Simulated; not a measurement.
# Ge (Fd-3m): notebook

Runs on Ge. Level: PBEsol. Tasks: relaxation of cell and atoms.

Everything below comes from runs of the program. Logs are shortened: lines on timing, memory, paths and dates and some standing lists are left out, and cuts for length are marked.

## (1) The crystal as given

Symmetry: Fd-3m, No. 227, cubic system. Conventional cell: a = 5.658 Å, b = 5.658 Å, c = 5.658 Å, α = 90.00°, β = 90.00°, γ = 90.00°. Ge (site symmetry -43m) has 4 Ge at 2.45 Å as nearest neighbours.

## (2) Relaxation of cell and atoms, PBEsol, target pressure 10 GPa, at which the enthalpy is minimised

Input file input.yaml:

```yaml
crystal:
  lattice:
    - [0.0, 2.82891, 2.82891]
    - [2.82891, 0.0, 2.82891]
    - [2.82891, 2.82891, 0.0]
  atoms:
    - { symbol: Ge, position: [0.75, 0.75, 0.75] }
    - { symbol: Ge, position: [0.5, 0.5, 0.5] }
hamiltonian:
  xc: pbesol
  pseudopotentials: { kind: paw }
kpoints:
  mp_grid: { grid: [8, 8, 8] }
scf:
  occupations: { method: fermi_dirac, width: 0.05 }
output:
  forces: true
  stress: true
  eigenvalues: true
  write_density: true
  write_potential: true
  elf: true
  volumetric_format: npy
relax:
  f_tol: 0.01
  max_steps: 40
  cell: { stress_tol: 0.05, p_target: 10.0 }
```

Potentials or basis: built-in PAW.

On the command line:

```
dft run input.yaml --threads 2 --pin off --max-ram 5632MiB --backend cpu --events-out ev --progress --plain --runs-dir out
```

What it wrote:

```text
Warning: RAYON_NUM_THREADS=2 ignored (pool sized by the plan → 2); use --threads N
Engine: dft, aarch64-unknown-linux-gnu
Pseudopotentials: kind: paw
Pseudopotential: Ge, paw, valence charge 14, recommended cutoff 420 eV (normal), Ge.paw
Functional definition: PBEsol
  exchange = pbesol_x
  correlation = pbesol_c
Crystal: 2 atoms, lattice volume = 45.278 Å³
Basis set: ecut = 420 eV, 893 PW (Γ), exchange–correlation on 54×54×54 points (8 copies of the dense FFT grid, shifted against one another)
Bands: 18, of which v1, the nominal top of the filled ones, is band 14 counted from 1 (13 counted from 0)
Symmetry: 48 space group operations
Space group: Fd-3m (ITA 227), of the structure as read, at distance tolerance 3.6e-5 Å
k-points: 29 of 512
Non-local potential: Ge, projectors of the file, l = 0: 2, l = 1: 2, l = 2: 3, l = 3: 1
PAW form: soft (Blöchl's): semilocal exchange-correlation on the pseudo side does not see the compensation charge
PAW frozen core: Ge, regenerated for the run's functional, and the local potential with it (the file was generated under x = pbe(κ = 0.804, μ = 0.2195149727645171), c = pbe(β = 0.06672455060314922))
PAW one-centre angular grid: Ge, 590 points (default); XC on 64 Gauss nodes
Initial density: superposition of atomic densities (neutral atoms: chi_scale 0, normalization atom), corrected by the library's trained network
Initial wavefunctions: pseudopotential atomic-orbital guess
Functional: x = pbesol(κ = 0.804, μ = 0.12345679012345678), c = pbesol(β = 0.046)
SCF iter   1: F=—  HF=-8506.983340 eV  |F-HF|=—  |Δ(HF+E_count)|=         —  Δρ=2.37e-3  dr2=3.06e-3  ethr=1.77e-3  ⟨swp⟩=5.9  Hψ=2481  notcnv=0
preconditioner: auto → Kerker (q_TF=auto, 2.518 Å⁻¹)  [metal: Δε(μ)=0.113 eV  Ē_g=23.358 eV  σ=0.050 eV  W_gap=0.46  n_scr=14 (ndim 8)  ℏωp=29.2 eV  f_vac=0.074  D(μ)=0.12/eV (n_scr^D=0)]
SCF iter   2: F=—  HF=-8506.982042 eV  |F-HF|=—  |Δ(HF+E_count)|=   1.30e-3  Δρ=1.68e-3  dr2=1.67e-3  ethr=1.09e-5  ⟨swp⟩=1.4  Hψ=770  notcnv=0
SCF iter   3: F=—  HF=-8506.982153 eV  |F-HF|=—  |Δ(HF+E_count)|=   1.11e-4  Δρ=8.89e-4  dr2=1.86e-4  ethr=5.96e-6  ⟨swp⟩=2.0  Hψ=929  notcnv=0
SCF iter   4: F=—  HF=-8506.982122 eV  |F-HF|=—  |Δ(HF+E_count)|=   3.02e-5  Δρ=4.56e-4  dr2=1.26e-4  ethr=6.65e-7  ⟨swp⟩=2.0  Hψ=930  notcnv=0
SCF iter   5: F=—  HF=-8506.982046 eV  |F-HF|=—  |Δ(HF+E_count)|=   7.60e-5  Δρ=2.23e-4  dr2=1.32e-5  ethr=4.52e-7  ⟨swp⟩=2.0  Hψ=929  notcnv=0
SCF iter   6: F=—  HF=-8506.982058 eV  |F-HF|=—  |Δ(HF+E_count)|=   1.21e-5  Δρ=3.50e-5  dr2=2.99e-7  ethr=4.70e-8  ⟨swp⟩=2.0  Hψ=928  notcnv=0
SCF iter   7: F=—  HF=-8506.982059 eV  |F-HF|=—  |Δ(HF+E_count)|=   3.17e-7  Δρ=1.96e-5  dr2=6.82e-8  ethr=3.57e-10  ⟨swp⟩=8.4  Hψ=3339  notcnv=0
SCF iter   8: F=-8506.982059 eV  HF=-8506.982059 eV  |F-HF|=1.44e-8  |Δ(HF+E_count)|=   5.39e-8  Δρ=5.63e-6  dr2=5.84e-9  ethr=2.43e-10  ⟨swp⟩=7.1  Hψ=3061  notcnv=0
SCF 1 converged in 8 iterations: F = -8506.982059 eV  dr2 = 5.84e-9
[... 38 lines left out ...]
SCF iter   3: F=—  HF=-8506.846212 eV  |F-HF|=—  |Δ(HF+E_count)|=   1.19e-7  Δρ=1.21e-5  dr2=1.64e-8  ethr=1.01e-9  ⟨swp⟩=2.0  Hψ=928  notcnv=0
SCF iter   4: F=—  HF=-8506.846212 eV  |F-HF|=—  |Δ(HF+E_count)|=   3.86e-9  Δρ=1.75e-6  dr2=5.57e-10  ethr=5.87e-11  ⟨swp⟩=2.0  Hψ=928  notcnv=0
SCF iter   5: F=-8506.846212 eV  HF=-8506.846212 eV  |F-HF|=1.82e-12  |Δ(HF+E_count)|=  3.64e-12  Δρ=1.35e-7  dr2=3.15e-12  ethr=1.00e-12  ⟨swp⟩=3.9  Hψ=2223  notcnv=0
SCF 5 converged in 5 iterations: F = -8506.846212 eV  dr2 = 3.15e-12
relax step   5: F+E_penalty+E_count = -8506.84621219 eV  Δ(F+E_penalty+E_count) = +7.829e-4 eV  max|allowed force component| = 7.055e-17 eV/Å  Δτ_max = 0.0000 Å  P = +10.007 GPa  Ω = 40.794 Å³  stress off target by 6.79e-3 GPa  SCF on the basis re-selected at this cell (its energy is not comparable with the rows above)  (5 SCF iters)
basis re-selected at this cell: Δ(F+E_penalty+E_count) = +7.829e-4 eV, ΔP = +0.009 GPa vs the last step (what re-selecting the basis moved, of the pressure what is left beyond the Pulay correction that the steps carried, after the strain that the cell walked since its last selection, with what the two solves' SCF thresholds leave and, on support functions, any second-order correction that the steps lacked; it is no measure of the basis error at this ecutwfc). This SCF's stress stands 6.79e-3 GPa from its target on what of the cell is left free (relax.cell.stress_tol is 5.00e-2 GPa) and its largest allowed force component is 7.05e-17 eV/Å (relax.f_tol is 1.00e-2 eV/Å): within both
SCF converged after 5 iterations
Free energy (F): -8506.846212 eV
Harris-Foulkes:  -8506.846212 eV  (|F-HF|=1.82e-12)
Internal energy: -8506.845948 eV  (E = F + TS)
E sigma→0 (E₀):  -8506.846080 eV
Entropy (-TS):   -0.000264 eV (-0.132 meV/atom)
Fermi energy:    10.052958 eV
--- Per-component energies (eV) ---
  E_band       = -267.400340
  E_kinetic    = 226.524406
  E_local      = -4792.603431  (includes V_loc(G=0)·N_el)
  E_nonlocal   = 842.079174
  E_hartree    = 2108.399136
  E_xc         = -151.636672
  E_vxc        = -131.704159  (∫ρ·V_xc dr)
  E_paw        = -3959.247373  (= ΣΔE_a)
  E_vpaw       = -628.495279  (= ΣTr[D̂ρ^β])
  E_aug_tail   = 0.000701  (compensation charges beyond the density's cutoff)
  E_ewald      = -2782.197761
  E_core_change = 1.835872  (= ΣΔE_core)
  E_smearing   = -0.000264  (= −TS)
  E_closure    = -0.000000  (closes the sum)
  Σ components = -8506.846212   (vs F -8506.846212, Δ=0.00e0)
--- Forces (eV/Å), atoms counted from 1 ---
  atom   1  Ge    -0.00000000     0.00000000     0.00000000
  atom   2  Ge    -0.00000000    -0.00000000    -0.00000000
  max |Σ_I F_I| component: 5.55e-17 eV/Å
--- Stress (GPa, compression-positive) ---
       10.006789       0.000000       0.000000
        0.000000      10.006789       0.000000
        0.000000       0.000000      10.006789
  P = ⅓ Tr σ = 10.0068 GPa (100.068 kbar)
--- Band table (eV; the first three rows and the last of 29) ---
  k-point 0: bands = ["-15.0907", "-15.0907", "-15.0907", "-15.0456", "-15.0456", "-14.7702", "-14.7702", "-14.7702", "-14.7453", "-14.7453", "-3.7372", "9.9050", "9.9050", "9.9050", "10.8689", "12.4634", "12.4634", "12.4634"]
  k-point 1: bands = ["-15.1016", "-15.1016", "-15.0875", "-15.0301", "-15.0301", "-14.7835", "-14.7835", "-14.7741", "-14.7344", "-14.7344", "-3.5267", "7.6170", "9.5159", "9.5159", "11.3879", "12.9731", "12.9731", "13.7341"]
  k-point 2: bands = ["-15.1146", "-15.1146", "-15.0798", "-15.0074", "-15.0074", "-14.8000", "-14.8000", "-14.7837", "-14.7221", "-14.7221", "-2.9127", "4.9864", "8.9012", "8.9012", "10.8824", "13.6345", "13.6345", "16.1003"]
  k-point 28: bands = ["-15.1527", "-15.1527", "-14.9698", "-14.9698", "-14.9034", "-14.9034", "-14.8601", "-14.8601", "-14.6792", "-14.6792", "0.7108", "0.7108", "5.4375", "5.4375", "14.5959", "14.5959", "14.6006", "14.6006"]
--- Relaxed structure (4 steps of the walk, 4 accepted, 1 SCFs on fresh bases) ---
  F+E_penalty+E_count = -8506.84621219 eV   max|allowed force component| = 7.055e-17 eV/Å   (the final SCF, on the basis selected at the relaxed cell)
  cell:  # Å, volume = 40.7936 Å³
    - [2.741947535937981e-33, 2.73225086755606, 2.73225086755606]
    - [2.73225086755606, 1.3391270016593303e-33, 2.73225086755606]
    - [2.73225086755606, 2.73225086755606, 9.378669148048447e-34]
  atoms:
    - { symbol: Ge, position: [0.7500000000000001, 0.7500000000000001, 0.7500000000000001] }
    - { symbol: Ge, position: [0.5, 0.5, 0.5] }
```

rho_z.tsv:

```text
# z_ang	rho[e/angstrom^3]
# format = dft-planar-average/11
# lattice	0.000000000	2.732250868	2.732250868
# lattice	2.732250868	0.000000000	2.732250868
# lattice	2.732250868	2.732250868	0.000000000
# sites	2
# site	32	4.098376301	4.098376301	4.098376301
# site	32	2.732250868	2.732250868	2.732250868
0.000000	1.614678e-1
0.143111	1.397745e-1
0.286221	1.279211e-1
0.429332	1.224616e-1
0.572442	1.232646e-1
0.715553	1.302163e-1
[... 19 lines left out ...]
3.577765	2.710168e-1
3.720876	1.998390e-1
```

It took 4.3 s on 2 threads of Arm Neoverse V2, shared host; peak memory 0.31 GiB.

Results:

- Free energy: -8506.8462 eV
- Relaxed volume: 20.40 Å³/atom
- Relaxed cell: a = 3.864 Å, b = 3.864 Å, c = 3.864 Å, α = 60.00°, β = 60.00°, γ = 60.00°
- Space group after relaxing (to 0.05 Å): Fd-3m (No. 227)
- Energy change on relaxing (the enthalpy is what falls): +67.9 meV/atom
- Ionic steps: 5
- Pressure after relaxing: 10.0 GPa
- Band gap on the k mesh: 0.34 eV, indirect (least direct gap 0.96 eV)

Step by step:
```
step  energy change (eV)  largest force (eV/Å)  volume (Å³)
   1              0.0000                0.0000        45.28
   2              0.1571                0.0000        40.46
   3              0.1311                0.0000        40.86
   4              0.1351                0.0000        40.79
   5              0.1358                0.0000        40.79
```

Final structure:
```
Ge
1.0
     0.00000    2.73225    2.73225
     2.73225    0.00000    2.73225
     2.73225    2.73225    0.00000
Ge
2
Direct
  0.75000 0.75000 0.75000
  0.50000 0.50000 0.50000
```

Caveat: the plane-wave basis is chosen anew once the cell has moved, so the energies of steps on either side of that aren't comparable; the PAW data sets come from PBE, with cores solved anew for the run's functional, which leaves a small shift of forces and pressure. A k mesh can miss the band edges.

## (3) Relaxation of cell and atoms, PBEsol, target pressure 20 GPa, at which the enthalpy is minimised

Edit input.yaml of step 2 so:

```diff
@@ -19,6 +19,2 @@
   eigenvalues: true
-  write_density: true
-  write_potential: true
-  elf: true
-  volumetric_format: npy
 relax:
@@ -26,2 +22,2 @@
   max_steps: 40
-  cell: { stress_tol: 0.05, p_target: 10.0 }
+  cell: { stress_tol: 0.05, p_target: 20.0 }
```

Potentials or basis: built-in PAW.

On the command line:

```
dft run input.yaml --threads 2 --pin off --max-ram 5632MiB --backend cpu --events-out ev --progress --plain --runs-dir out
```

Run time: 4.5 s. Hardware: 2 threads of Arm Neoverse V2, shared host; peak memory 0.31 GiB.

The run converged. Its results:

```
Free energy                                            : -8506.5724 eV
Relaxed volume                                         : 18.90 Å³/atom
Relaxed cell                                           : a = 3.767 Å, b = 3.767 Å, c = 3.767 Å, α = 60.00°, β = 60.00°, γ = 60.00°
Space group after relaxing (to 0.05 Å)                 : Fd-3m (No. 227)
Energy change on relaxing (the enthalpy is what falls) : +204.8 meV/atom
Ionic steps                                            : 6
Pressure after relaxing                                : 20.0 GPa
Band gap on the k mesh                                 : 0.20 eV, indirect (least direct gap 1.72 eV)
```

Step by step:
```csv
step,energy change (eV),largest force (eV/Å),volume (Å³)
1,0.0000,0.0000,45.28
2,0.2792,0.0000,38.97
3,0.4531,0.0000,37.46
4,0.4063,0.0000,37.82
5,0.4082,0.0000,37.81
6,0.4096,0.0000,37.81
```

Final structure:
```
Ge
1.0
     0.00000    2.66391    2.66391
     2.66391    0.00000    2.66391
     2.66391    2.66391    0.00000
Ge
2
Direct
  0.75000 0.75000 0.75000
  0.50000 0.50000 0.50000
```

Levels at points of the mesh, in eV from the valence-band top:
| k point | band 11 | band 12 | band 13 | band 14 | band 15 | band 16 | band 17 | band 18 |
| --- | --- | --- | --- | --- | --- | --- | --- | --- |
| (0.00, 0.00, 0.00) | -14.32 | 0.00 | 0.00 | 0.00 | 1.72 | 2.57 | 2.57 | 2.57 |
| (0.00, 0.00, -0.50) | -11.73 | -8.63 | -1.72 | -1.72 | 0.72 | 3.74 | 3.74 | 6.97 |
| (0.00, -0.50, -0.50) | -9.69 | -9.69 | -3.79 | -3.79 | 0.36 | 0.36 | 11.03 | 11.03 |

Caveat: the volume moved by over 15 %; the plane-wave basis is chosen anew once the cell has moved, so the energies of steps on either side of that aren't comparable; the PAW data sets come from PBE, with cores solved anew for the run's functional, which leaves a small shift of forces and pressure. A k mesh can miss the band edges.

## (4) Relaxation of cell and atoms, PBEsol, target pressure 30 GPa, at which the enthalpy is minimised

Edit input.yaml of step 3 so:

```diff
@@ -19,2 +19,6 @@
   eigenvalues: true
+  write_density: true
+  write_potential: true
+  elf: true
+  volumetric_format: npy
 relax:
@@ -22,2 +26,2 @@
   max_steps: 40
-  cell: { stress_tol: 0.05, p_target: 20.0 }
+  cell: { stress_tol: 0.05, p_target: 30.0 }
```

Potentials or basis: built-in PAW.

On the command line:

```
dft run input.yaml --threads 2 --pin off --max-ram 5632MiB --backend cpu --events-out ev --progress --plain --runs-dir out
```

What it wrote:

```text
Warning: RAYON_NUM_THREADS=2 ignored (pool sized by the plan → 2); use --threads N
[... 6 set-up lines as earlier in the session ...]
Crystal: 2 atoms, lattice volume = 45.278 Å³
Basis set: ecut = 420 eV, 893 PW (Γ), exchange–correlation on 54×54×54 points (8 copies of the dense FFT grid, shifted against one another)
Bands: 18, of which v1, the nominal top of the filled ones, is band 14 counted from 1 (13 counted from 0)
[... 2 set-up lines as earlier in the session ...]
k-points: 29 of 512
[... 104 lines left out ...]
  max |Σ_I F_I| component: 3.93e-17 eV/Å
--- Stress (GPa, compression-positive) ---
       29.989520      -0.000000      -0.000000
       -0.000000      29.989520      -0.000000
       -0.000000      -0.000000      29.989520
  P = ⅓ Tr σ = 29.9895 GPa (299.895 kbar)
--- Band table (eV; the first three rows and the last of 29) ---
  k-point 0: bands = ["-13.3085", "-13.3085", "-13.3085", "-13.2498", "-13.2498", "-12.8674", "-12.8674", "-12.8674", "-12.8189", "-12.8189", "-2.8433", "12.0486", "12.0486", "12.0486", "14.3752", "14.6150", "14.6150", "14.6150"]
  k-point 1: bands = ["-13.3244", "-13.3244", "-13.3043", "-13.2270", "-13.2270", "-12.8823", "-12.8823", "-12.8731", "-12.8072", "-12.8072", "-2.6050", "9.7257", "11.5786", "11.5786", "14.1278", "15.2159", "15.2159", "16.5975"]
  k-point 2: bands = ["-13.3420", "-13.3420", "-13.2941", "-13.1951", "-13.1951", "-12.9025", "-12.9025", "-12.8869", "-12.7925", "-12.7925", "-1.9055", "6.7676", "10.8673", "10.8673", "13.5238", "15.9152", "15.9152", "19.0894"]
  k-point 28: bands = ["-13.3940", "-13.3940", "-13.1445", "-13.1445", "-13.0483", "-13.0483", "-12.9855", "-12.9855", "-12.7335", "-12.7335", "2.2560", "2.2560", "6.7928", "6.7928", "16.7874", "16.7874", "17.2641", "17.2641"]
--- Relaxed structure (5 steps of the walk, 5 accepted, 1 SCFs on fresh bases) ---
  F+E_penalty+E_count = -8506.23891093 eV   max|allowed force component| = 3.238e-17 eV/Å   (the final SCF, on the basis selected at the relaxed cell)
  cell:  # Å, volume = 35.6510 Å³
    - [-1.4267041693727425e-33, 2.6122438625699957, 2.6122438625699957]
    - [2.6122438625699957, -2.980792639081943e-33, 2.6122438625699957]
    - [2.6122438625699957, 2.6122438625699957, -9.426438260856843e-34]
  atoms:
    - { symbol: Ge, position: [0.75, 0.75, 0.75] }
    - { symbol: Ge, position: [0.5000000000000001, 0.5000000000000001, 0.5000000000000001] }
```

v_z.tsv:

```text
# z_ang	v_es[eV]	v_tot[eV]
# format = dft-planar-average/11
# xc	pbesol
# density_cutoff_ev	1680
# datasets	Ge=:simpson_from_first_knot:soft:shift=-1170623
# lattice	-0.000000000	2.612243863	2.612243863
# lattice	2.612243863	-0.000000000	2.612243863
# lattice	2.612243863	2.612243863	-0.000000000
# sites	2
# site	32	3.918365794	3.918365794	3.918365794
# site	32	2.612243863	2.612243863	2.612243863
0.000000	1.014110e1	1.362307e0
0.147771	1.137944e1	2.920786e0
0.295542	1.214249e1	3.875777e0
0.443312	1.240589e1	4.209525e0
0.591083	1.225116e1	4.012936e0
0.738854	1.162019e1	3.221454e0
[... 17 lines left out ...]
3.398729	7.139490e0	-2.682396e0
3.546500	8.657492e0	-5.764994e-1
```

Wall time 5.3 s (2 threads of Arm Neoverse V2, shared host); peak memory 0.31 GiB.

What came out:

```yaml
Free_energy: -8506.2389 eV
Relaxed_volume: 17.83 Å³/atom
Relaxed_cell: a = 3.694 Å, b = 3.694 Å, c = 3.694 Å, α = 60.00°, β = 60.00°, γ = 60.00°
Space_group_after_relaxing_to_0.05_Å: Fd-3m (No. 227)
Energy_change_on_relaxing_the_enthalpy_is_what_falls: +371.6 meV/atom
Ionic_steps: 6
Pressure_after_relaxing: 30.0 GPa
Band_gap_on_the_k_mesh: 0.09 eV, indirect (least direct gap 2.33 eV)
```

Step by step:
```
step  energy change (eV)  largest force (eV/Å)  volume (Å³)
   1              0.0000                0.0000        45.28
   2              0.2792                0.0000        38.97
   3              1.0012                0.0000        34.41
   4              0.7135                0.0000        35.80
   5              0.7413                0.0000        35.65
   6              0.7431                0.0000        35.65
```

Final structure:
```
Ge
1.0
     0.00000    2.61224    2.61224
     2.61224    0.00000    2.61224
     2.61224    2.61224    0.00000
Ge
2
Direct
  0.75000 0.75000 0.75000
  0.50000 0.50000 0.50000
```

Levels at points of the mesh, in eV from the valence-band top:
| k point | band 10 | band 11 | band 12 | band 13 | band 14 | band 15 | band 16 | band 17 | band 18 |
| --- | --- | --- | --- | --- | --- | --- | --- | --- | --- |
| (0.00, 0.00, 0.00) | -24.87 | -14.89 | 0.00 | 0.00 | 0.00 | 2.33 | 2.57 | 2.57 | 2.57 |
| (0.00, 0.00, -0.50) | -24.83 | -12.12 | -9.03 | -1.83 | -1.83 | 0.94 | 3.73 | 3.73 | 6.93 |
| (0.00, -0.50, -0.50) | -24.81 | -9.99 | -9.99 | -4.05 | -4.05 | 0.24 | 0.24 | 11.57 | 11.57 |

Caveat: the volume moved by over 15 %; the plane-wave basis is chosen anew once the cell has moved, so the energies of steps on either side of that aren't comparable; the PAW data sets come from PBE, with cores solved anew for the run's functional, which leaves a small shift of forces and pressure. A k mesh can miss the band edges.

## (5) The runs side by side

| cell | target pressure (GPa) | gap on the mesh (eV) | pressure (GPa) |
| --- | --- | --- | --- |
| relaxed to 10 GPa | 10 | 0.34 | 10.0 |
| relaxed to 20 GPa | 20 | 0.20 | 20.0 |
| relaxed to 30 GPa | 30 | 0.09 | 30.0 |

Alike in all rows: task relaxation of cell and atoms; level PBEsol; potentials or basis built-in PAW; no spin polarisation; k mesh 8 × 8 × 8; cutoff (eV) 420; smearing fermi-dirac 0.05 eV.

Caveats: the plane-wave basis is chosen anew once the cell has moved, so the energies of steps on either side of that aren't comparable; the PAW data sets come from PBE, with cores solved anew for the run's functional, which leaves a small shift of forces and pressure; the volume moved by over 15 % (some runs).

Absolute energies hang on the potentials; compare differences alone.
